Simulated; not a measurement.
A plane-wave DFT run (scalar-relativistic PAW potentials unless the input names others): input and command.

```yaml
crystal:
  lattice:
    - [0.0, 3.8100515857, 3.8100515857]
    - [3.8100515857, 0.0, 3.8100515857]
    - [3.8100515857, 3.8100515857, 0.0]
  atoms:
    - { symbol: "Y", position: [0.0, 0.0, 0.0] }
    - { symbol: Sn, position: [0.5, 0.5, 0.5] }
    - { symbol: Sn, position: [0.25, 0.25, 0.25] }
    - { symbol: Sn, position: [0.75, 0.75, 0.75] }
basis:
  ecutwfc: "30 meV"
kpoints:
  mp_grid: { grid: [10, 10, 10] }
hamiltonian:
  xc: pbe
scf:
  occupations: { method: gaussian, width: 0.1 }
  max_iter: 60
output:
  forces: true
  eigenvalues: true
  stress: true
```

```bash
dft run input.yaml --threads 1 --pin off --max-ram 1331MiB --backend cpu --events-out ev --progress --plain --runs-dir out
```

Q: Will this input run?

A: The program refuses it, because of a cutoff in the wrong unit (basis.ecutwfc: 420 → "30 meV"). With the sound run's settings it is accepted.

Abridged log:
```
Error: inconsistent input (basis.ecutwfc, kpoints): the smallest per-k basis holds n_pw = 0 plane waves (k-point 1, counted from 0 among those solved) but the deck needs at least 28 band(s) per channel, and no run solves more bands than the smallest per-k basis has plane waves; raise basis.ecutwfc until the smallest per-k basis, which caps the automatic band count, holds at least 28 plane waves
```